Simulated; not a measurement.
**What DFT gives for Ba$_{4}$Sb$_{2}$O**

```
CELL_PARAMETERS angstrom
0.00000 5.11441 0.00000
5.11441 0.00000 0.00000
2.55721 2.55721 -8.97021
ATOMIC_POSITIONS crystal
Ba 0.32751 0.32751 0.34498
Ba 0.67249 0.67249 0.65502
O 0.50000 0.50000 0.00000
Sb 0.13680 0.13680 0.72640
Sb 0.86320 0.86320 0.27360
Ba 0.50000 0.00000 0.00000
Ba 0.00000 0.50000 0.00000
```

Level: PBE, no spin polarisation; 420 eV; 7×7×7 Γ-centred mesh; fermi-dirac occupations (width 0.1 eV); the program, fixed geometry.

**Question.** Is the cell too large or too small?

**Answer.** The pressure is 4.0 GPa (compression positive), so with the atoms held at these fractions the cell would first expand.

**Question.** What do density and ELF say about some of the short contacts?

**Answer.** O–Ba at 2.56 Å: least valence density 0.32 e/Å³ and ELF 0.16 there, a closed-shell (ionic or weak) contact. Ba–Sb at 3.42 Å: least valence density 0.15 e/Å³ and ELF 0.19 there, a closed-shell (ionic or weak) contact. Both are smooth PAW fields, read partly inside the augmentation spheres.

**Question.** What is the band gap?

**Answer.** The gap is 0.48 eV, direct at the points sampled.

**Question.** Give the Bader charges.

**Answer.** Bader charges in e: Ba +1.23, Sb -1.75, O -1.42. In the mean Ba gives up most and Sb takes most.

**Question.** Is it stable against the elements?

**Answer.** -1.50 eV an atom against the elements' usual phases (free molecules for gases, crystals otherwise, with no correction for O₂ or N₂), so it is bound against them; other compounds may still compete. Relaxing would lower it.

**Question.** Where is the largest force?

**Answer.** The largest is on Sb4 (and as large on other atoms): 0.19 eV/Å, components (0.00, 0.00, 0.19). It makes 0° with the line to a nearest neighbour, Ba1 at 3.42 Å, pointing towards it.

Origin: a database entry at a rescaled volume. Caveats: no spin-orbit coupling, which can shift this gap by tenths of an eV.

The run behind this (7 atoms in its input) took 61 s of wall time on one thread (processor not recorded). The program was a development build.
